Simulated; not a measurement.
**How much do the gradients of BaTiO₃ depend on the method?**

Cell: a structure deposited in the COD whose atoms were relaxed with PBE, the cell held.

```
Ba Ti O
1.0
     3.98410    0.00000    0.00000
     0.00000    2.83705    2.84580
     0.00000   -2.83705    2.84580
Ba Ti O
1 1 3
Direct
  0.00000 0.00671 0.00671
  0.50000 0.52029 0.52029
  0.00000 0.49180 0.49180
  0.50000 0.49323 0.98419
  0.50000 0.98419 0.49323
```

Sites (sets of like atoms) are named by element and the number of their first atom in this list.

First run. Computed with an electronic-structure code: DFT, PBE, plane waves and PAW, scalar-relativistic, 420 eV cutoff, Γ-centred 8×8×8 k-points, Fermi–Dirac smearing 0.02 eV.

```
site  atom  V_zz (10²¹ V/m²)     η
  Ba     1              0.55  0.50
  Ti     2              0.87  0.35
  O3     3              2.83  0.02
  O4     4              1.96  0.01
```

Second run. The same atoms and settings, except that the functional is PBEsol.

Q: What does the second run give?

A: 

```tsv
site	atom	V_zz	η	change of V_zz
Ba	1	0.56	0.46	+0.01
Ti	2	0.85	0.39	-0.02
O3	3	2.65	0.02	-0.18
O4	4	1.78	0.01	-0.18
```

The largest change of V_zz is on O4, from 1.96 to 1.78. In per cent, |V_zz| changes by +1 on Ba, -2 on Ti, -9 to -6 on O (all sites that start above 0.5).

Without spin–orbit coupling (the program notes it for Ba) the gradients can shift by some per cent, and by up to a factor of two, as the program warns.

Run times: of two timed runs behind this (inputs of 5 atoms), the shorter took 17 s of wall time and the longer 78 s, on one thread of Intel Xeon Platinum 8488C (Sapphire Rapids). Launch command: `dft run input.yaml --threads 1 --pin off --max-ram 3072MiB --backend cpu --events-out ev --progress --plain --runs-dir out`. The hosts were shared with other jobs. The program was a development build.
